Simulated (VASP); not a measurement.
# HfS2 in VASP: one cell, several levels of theory

What does VASP give for HfS2 in the CdI2-type structure, the cell held fixed? Runs: PBE, LDA, PBEsol.

Code: VASP 6.6.1. PAW datasets, plane waves. Calculated at 0 K for a non-magnetic cell.

**Experimental background.**

HfS₂, 1T phase (P-3m1): measured values for comparison with calculation

The lattice constants are a = 3.63 Å and c = 5.86 Å for the bulk crystal, quoted from earlier experiment [1, 2]. They suit a check of the relaxed one-layer cell, where c mainly tests the treatment of interlayer dispersion forces.

For the fundamental gap, which is indirect, the quoted experimental values are 1.96, 1.87 and 1.80 eV [1, 2]. This spread of 0.16 eV limits how finely a computed gap can be judged.

The absorption edge of bulk-like flakes moves by −5.13 meV/kbar under hydrostatic pressure at room temperature [1, 2]. The edge was found by extrapolating the squared absorption to zero, and the slope comes from a linear fit. With the help of calculations, the edge is attributed to the direct transition at Γ [1, 2]. The coefficient should therefore be set beside the computed shift of that transition, not that of the indirect gap.

Raman scattering on bulk crystals grown by vapour transport gives linear pressure coefficients of 2.14 cm⁻¹/GPa for the Eg mode, below the first pressure-driven transition, and 4.36 cm⁻¹/GPa for A1g, both at room temperature [3]. Calculated slopes are best taken from 1T cells relaxed at each pressure.

A refractive index of about 2.5 across the measured visible range was derived from the reflectance of a thick flake [4]. It is a single rough value for the whole range, and the reflectance of about 5.6% quoted with it does not match such an index, so it should not be used to judge a calculation.

Sources

[1] "Stress-Tuned Optical Transitions in Layered 1T-MX2 (M= Hf, Zr, Sn; X= S, Se) Crystals" (2022, arXiv:2210.12074)
[2] "Stress-Tuned Optical Transitions in Layered 1T-MX2 (M=Hf, Zr, Sn; X=S, Se) Crystals" (2022, doi:10.3390/nano12193433)
[3] "Pressure-driven phase transitions in bulk HfS$_2$" (2021, arXiv:2110.10991)
[4] "Strain-engineered inverse charge-funnelling in layered semiconductors" (2018, arXiv:1801.09434)

The values used for the comparison:

From “Stress-Tuned Optical Transitions in Layered 1T-MX2 (M= Hf, Zr, Sn; X= S, Se) Crystals”, 2022, arxiv:2210.12074, for a bulk crystal of HfS2: band gap 1.96 eV (indirect).

How close the calculation comes is told below.

## 1. Starting point

The cell comes from an earlier relaxation with r2SCAN+rVV10 in another program.

It is trigonal, P-3m1 (No. 164); conventional cell a = 3.630 Å, c = 5.878 Å, 22.36 Å³ an atom. Around Hf lie 6 S at 2.54 Å; around S lie 3 Hf at 2.54 Å.

As a file:

```xyz
3
Lattice="3.6303 0.0000 0.0000 -1.8151 3.1439 0.0000 0.0000 0.0000 5.8784" Properties=species:S:1:pos:R:3 pbc="T T T"
Hf    0.0000    0.0000    0.0000
S     0.0000    2.0960    1.4380
S     1.8151    1.0480    4.4403
```

## 2. PBE

Contents of INCAR:

```
ENCUT = 520.000000
SIGMA = 0.020000
EDIFF = 1.00e-07
GGA = PE
PREC = Accurate
IBRION = -1
ISIF = 2
ISMEAR = -1
NBANDS = 18
NELM = 120
NSW = 0
LASPH = .TRUE.
LCHARG = .FALSE.
LWAVE = .FALSE.
LREAL = .FALSE.
```

Contents of KPOINTS:

```
KPOINTS created by Atomic Simulation Environment
0
Gamma
12 12 4
0 0 0
```

Contents of KPOINTS_OPT:

```
special points
8
Reciprocal
0.0000000000 0.0000000000 0.0000000000 1
0.5000000000 0.0000000000 0.0000000000 1
0.3333333333 0.3333333333 0.0000000000 1
0.0000000000 0.0000000000 0.5000000000 1
0.5000000000 0.0000000000 0.5000000000 1
0.3333333333 0.3333333333 0.5000000000 1
0.0000000000 0.0833333333 0.0000000000 1
0.0000000000 0.2500000000 0.2500000000 1
```

Contents of POSCAR:

```
Hf S
 1.0000000000000000
     3.6302959599184668   -0.0000000000290267    0.0000000000000000
    -1.8151479799340957    3.1439285245599193   -0.0000000000000000
     0.0000000000000000    0.0000000000000000    5.8783581970002343
 Hf  S
   1   2
Cartesian
 -0.0000000000000000 -0.0000000000000000 -0.0000000000000000
  0.0000000000167586  2.0959523496969368  1.4380108257884179
  1.8151479799676122  1.0479761748339551  4.4403473712118142
```

Potentials: the recommended PBE PAW datasets, 22 valence electrons in the neutral cell.

Command:

```bash
$ mpirun -np 1 vasp_std
```

Printed to the terminal (iteration lines stand in OSZICAR):

```text
POSCAR found type information on POSCAR HfS
 POSCAR found :  2 types and       3 ions
 LDA part: xc-table for (Slater+PW92), standard interpolation
 POSCAR, INCAR and KPOINTS ok, starting setup
 FFT: planning ... GRIDC
 FFT: planning ... GRID_SOFT
 FFT: planning ... GRID
 WAVECAR not read
 entering main loop
 Start KPOINTS_OPT (optional k-point list driver)
k-point batch [1-8\8]
```

OSZICAR:

```text
N       E                     dE             d eps       ncg     rms          rms(c)
DAV:   1     0.930162281750E+02    0.93016E+02   -0.10918E+04  2484   0.109E+03
DAV:   2    -0.191411355121E+02   -0.11216E+03   -0.10900E+03  3252   0.237E+02
DAV:   3    -0.246370849368E+02   -0.54959E+01   -0.54748E+01  3270   0.451E+01
DAV:   4    -0.247041520257E+02   -0.67067E-01   -0.67015E-01  3380   0.577E+00
DAV:   5    -0.247054241463E+02   -0.12721E-02   -0.12719E-02  3228   0.751E-01    0.494E+01
DAV:   6    -0.229892692646E+02    0.17162E+01   -0.42147E+00  2730   0.998E+00    0.365E+01
DAV:   7    -0.229537275707E+02    0.35542E-01   -0.16023E+00  2984   0.713E+00    0.373E+00
DAV:   8    -0.228959302114E+02    0.57797E-01   -0.26137E-01  2688   0.281E+00    0.176E+00
DAV:   9    -0.228926967293E+02    0.32335E-02   -0.26816E-02  3096   0.954E-01    0.706E-01
DAV:  10    -0.228928196435E+02   -0.12291E-03   -0.31971E-03  2854   0.292E-01    0.409E-01
DAV:  11    -0.228928832667E+02   -0.63623E-04   -0.10827E-04  3218   0.729E-02    0.105E-01
DAV:  12    -0.228928857594E+02   -0.24927E-05   -0.23208E-05  2854   0.260E-02    0.199E-02
DAV:  13    -0.228928877913E+02   -0.20319E-05   -0.50117E-06  3132   0.122E-02    0.306E-03
DAV:  14    -0.228928879668E+02   -0.17547E-06   -0.73390E-07  3202   0.465E-03    0.433E-03
DAV:  15    -0.228928880143E+02   -0.47494E-07   -0.19059E-08  1674   0.762E-04
   1 F= -.22892888E+02 E0= -.22892888E+02  d E =-.720456E-11
       N       E                     dE             ncg
DAV:   1     0.187191620229E+04   -0.44029E+04      288
DAV:   2     0.986014049189E+03   -0.88590E+03      404
DAV:   3     0.943001232635E+03   -0.43013E+02      370
DAV:   4     0.942353282751E+03   -0.64795E+00      388
DAV:   5     0.942341659046E+03   -0.11624E-01      374
DAV:   6     0.942341318813E+03   -0.34023E-03      396
DAV:   7     0.942341306364E+03   -0.12449E-04      390
DAV:   8     0.942341305840E+03   -0.52377E-06      372
DAV:   9     0.942341305818E+03   -0.21537E-07      282
```

The lines after F= are the extra pass for the points of KPOINTS_OPT, at fixed density; their E is not a total energy.

OUTCAR, selected sections:

```text
k-points           NKPTS =     69   k-points in BZ     NKDIM =     69   number of bands    NBANDS=     18

   NELECT =      22.0000    total number of electrons

   dimension x,y,z NGX =    28 NGY =   28 NGZ =   48
   dimension x,y,z NGXF=    56 NGYF=   56 NGZF=   96

  energy-cutoff  :      520.00
  volume of cell :       67.09
      direct lattice vectors                 reciprocal lattice vectors
     3.630295960 -0.000000000  0.000000000     0.275459635  0.159036694  0.000000000
    -1.815147980  3.143928525  0.000000000     0.000000000  0.318073389  0.000000000
     0.000000000  0.000000000  5.878358197     0.000000000  0.000000000  0.170115527

 k-points in reciprocal lattice and weights: KPOINTS created by Atomic Simulation Env
   0.00000000  0.00000000  0.00000000       0.002
   0.08333333 -0.00000000  0.00000000       0.010
   0.16666667 -0.00000000  0.00000000       0.010
   0.25000000 -0.00000000  0.00000000       0.010
   0.33333333  0.00000000  0.00000000       0.010
   0.41666667 -0.00000000  0.00000000       0.010
   0.50000000 -0.00000000  0.00000000       0.005
   0.08333333  0.08333333  0.00000000       0.010
[... 61 more k-points ...]

 E-fermi :   3.7277

 k-point     1 :       0.0000    0.0000    0.0000
  band No.  band energies     occupation
      1     -27.4773      2.00000
      2     -27.3626      2.00000
      3     -27.3626      2.00000
      4      -9.8356      2.00000
      5      -8.1073      2.00000
      6      -1.4862      2.00000
      7       0.4768      2.00000
      8       0.4768      2.00000
      9       3.1800      2.00000
     10       3.1800      2.00000
     11       3.2875      2.00000
     12       5.2479      0.00000
     13       5.2479      0.00000
     14       5.8840      0.00000
     15       8.6968      0.00000
     16       8.6968      0.00000
     17       8.8266      0.00000
     18       9.0408      0.00000

 k-point     2 :       0.0833   -0.0000    0.0000
  band No.  band energies     occupation
      1     -27.4748      2.00000
      2     -27.3758      2.00000
      3     -27.3656      2.00000
      4      -9.7542      2.00000
      5      -8.1212      2.00000
      6      -1.3860      2.00000
      7       0.3802      2.00000
      8       0.5204      2.00000
      9       2.6521      2.00000
     10       2.9739      2.00000
     11       3.3047      2.00000
     12       5.2814      0.00000
     13       5.4945      0.00000
     14       6.0083      0.00000
     15       8.3577      0.00000
     16       8.6786      0.00000
     17       9.1773      0.00000
     18       9.7398      0.00000

 k-point     3 :       0.1667   -0.0000    0.0000
  band No.  band energies     occupation
      1     -27.4679      2.00000
      2     -27.4115      2.00000
      3     -27.3736      2.00000
      4      -9.5242      2.00000
      5      -8.1590      2.00000
      6      -1.1018      2.00000
      7       0.1841      2.00000
      8       0.6313      2.00000
      9       1.6057      2.00000
     10       2.5733      2.00000
     11       3.1999      2.00000
     12       5.1364      0.00000
     13       5.9940      0.00000
     14       6.3372      0.00000
     15       8.3352      0.00000
     16       8.7139      0.00000
     17      10.0324      0.00000
     18      10.7444      0.00000

 k-point     4 :       0.2500   -0.0000    0.0000
  band No.  band energies     occupation
      1     -27.4625      2.00000
      2     -27.4558      2.00000
      3     -27.3846      2.00000
      4      -9.1902      2.00000
      5      -8.2068      2.00000
      6      -0.7246      2.00000
      7       0.0332      2.00000
      8       0.5927      2.00000
      9       0.7525      2.00000
     10       2.2199      2.00000
     11       2.8052      2.00000
     12       4.8929      0.00000
     13       6.4743      0.00000
     14       6.7389      0.00000
     15       8.7618      0.00000
     16       8.9288      0.00000
     17      10.8352      0.00000
     18      11.2609      0.00000

 k-point     5 :       0.3333    0.0000    0.0000
  band No.  band energies     occupation
      1     -27.5081      2.00000
      2     -27.4485      2.00000
      3     -27.3955      2.00000
      4      -8.8373      2.00000
      5      -8.2366      2.00000
      6      -0.8254      2.00000
      7       0.1160      2.00000
      8       0.2099      2.00000
      9       0.8153      2.00000
     10       2.0129      2.00000
     11       2.2108      2.00000
     12       4.6772      0.00000
     13       6.8680      0.00000
     14       7.1422      0.00000
     15       9.2612      0.00000
     16       9.2852      0.00000
     17      10.6371      0.00000
     18      11.1804      0.00000

 k-point     6 :       0.4167   -0.0000    0.0000
  band No.  band energies     occupation
      1     -27.5427      2.00000
      2     -27.4416      2.00000
      3     -27.4035      2.00000
      4      -8.6033      2.00000
      5      -8.2008      2.00000
      6      -1.3645      2.00000
      7       0.2796      2.00000
      8       0.5672      2.00000
      9       0.8101      2.00000
     10       1.6194      2.00000
     11       1.9431      2.00000
     12       4.5398      0.00000
     13       7.1756      0.00000
     14       7.3490      0.00000
     15       9.3296      0.00000
     16       9.6039      0.00000
     17      10.4840      0.00000
     18      10.9789      0.00000

 k-point     7 :       0.5000   -0.0000    0.0000
  band No.  band energies     occupation
      1     -27.5553      2.00000
      2     -27.4390      2.00000
      3     -27.4065      2.00000
      4      -8.5453      2.00000
      5      -8.1506      2.00000
      6      -1.5881      2.00000
      7       0.4169      2.00000
      8       0.7631      2.00000
      9       0.7971      2.00000
     10       1.3164      2.00000
     11       1.9330      2.00000
     12       4.4933      0.00000
     13       7.3058      0.00000
     14       7.3328      0.00000
     15       9.5683      0.00000
     16       9.7288      0.00000
     17       9.9415      0.00000
     18      11.3082      0.00000

[... the tables of k-points 8 to 69 left out ...]

  Total        0.5036212      0.5036212      0.9274623      0.0000000     -0.0000000     -0.0000000
  in kB       12.0266261     12.0266261     22.1480810      0.0000000     -0.0000000     -0.0000000
  external PRESSURE =      15.4004444 kB  Pullay stress =       0.0000000 kB

 POSITION                                       TOTAL-FORCE (eV/Angst)
 -----------------------------------------------------------------------------------
      0.00000      0.00000      0.00000        -0.000000     -0.000000      0.000000
      0.00000      2.09595      1.43801        -0.000000      0.000000      0.055664
      1.81515      1.04798      4.44035         0.000000     -0.000000     -0.055664
 -----------------------------------------------------------------------------------
    total drift:                               -0.000000      0.000000     -0.000000

  FREE ENERGIE OF THE ION-ELECTRON SYSTEM (eV)
  ---------------------------------------------------
  free  energy   TOTEN  =       -22.8928880143 eV

  energy  without entropy=      -22.8928880143  energy(sigma->0) =      -22.89288801
```

Run time: 36 s. Hardware: 1 MPI rank of Intel Xeon 6975P-C, shared host; peak memory 0.27 GiB.

The levels at the points of KPOINTS_OPT are read from vasprun.xml.

Levels at the named points, in eV from the top of band v (v: the last filled band by count, c: the next):

| point | v−1 | v | c | c+1 |
| --- | --- | --- | --- | --- |
| Γ | -0.12 | -0.02 | 1.94 | 1.94 |
| M | -1.99 | -1.37 | 1.19 | 4.00 |
| K | -2.19 | -1.67 | 2.53 | 3.67 |
| A | -0.26 | -0.26 | 1.90 | 1.90 |
| L | -1.12 | -0.92 | 1.05 | 3.99 |
| H | -1.84 | -1.84 | 2.73 | 3.32 |

PBE gives an indirect gap of 1.05 eV, from (0.00, 0.08, 0.00) to L; the least direct gap is 1.91 eV. Pressure: 1.54 GPa, and the largest force is 0.056 eV/Å, on atom 2 (S).

(Continued in part 2 of 3.)
